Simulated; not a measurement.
The system is CaF2 (Fluorite).

```xyz
3
Lattice="0.0000 2.7310 2.7310 2.7310 0.0000 2.7310 2.7310 2.7310 0.0000" Properties=species:S:1:pos:R:3 pbc="T T T"
Ca    0.0000    0.0000    0.0000
F     4.0965    4.0965    4.0965
F     1.3655    1.3655    1.3655
```

```yaml
Program: an electronic-structure code
Task: relaxation of cell and atoms
Functional: RPBE
Potentials_or_basis: built-in PAW
Cutoff: "420 eV (not typed: the program's choice for these potentials)"
k_mesh: 8 × 8 × 8
Occupations: fermi-dirac, width 0.05 eV
Spin: no spin polarisation
```

At the start: volume 13.58 Å³/atom.

Task: How do energy, volume and symmetry change on relaxing?

Result: It ends after 7 steps and the volume is 14.71 Å³/atom (+8.4 %); space group Fm-3m (No. 225, to 0.05 Å).

Step by step:
| step | energy change (eV) | largest force (eV/Å) | volume (Å³) |
| --- | --- | --- | --- |
| 1 | 0.0000 | 0.0000 | 40.74 |
| 2 | -0.0484 | 0.0000 | 43.37 |
| 3 | -0.0482 | 0.0000 | 43.70 |
| 4 | -0.0626 | 0.0000 | 43.70 |
| 5 | -0.0624 | 0.0000 | 44.08 |
| 6 | -0.0623 | 0.0000 | 44.14 |
| 7 | -0.0635 | 0.0000 | 44.14 |

Final structure:
```
Ca F
1.0
     0.00000    2.80508    2.80508
     2.80508    0.00000    2.80508
     2.80508    2.80508    0.00000
Ca F
1 2
Direct
  0.00000 0.00000 0.00000
  0.75000 0.75000 0.75000
  0.25000 0.25000 0.25000
```

Caveat: the plane-wave basis is chosen anew once the cell has moved, so the energies of steps on either side of that aren't comparable; the pressure holds a Pulay correction of +0.4 GPa for the finite cutoff; the PAW data sets come from PBE, with cores solved anew for the run's functional, which leaves a small shift of forces and pressure.

The RPBE cell relaxation behind this (3 atoms in its input) took 3.6 s of wall time on 2 threads of Arm Neoverse V2, with a peak memory of 0.3 GiB. The command was `dft run input.yaml --threads 2 --pin off --max-ram 5632MiB --backend cpu --events-out ev --progress --plain --runs-dir out`. The host was shared, and the program was a development build.
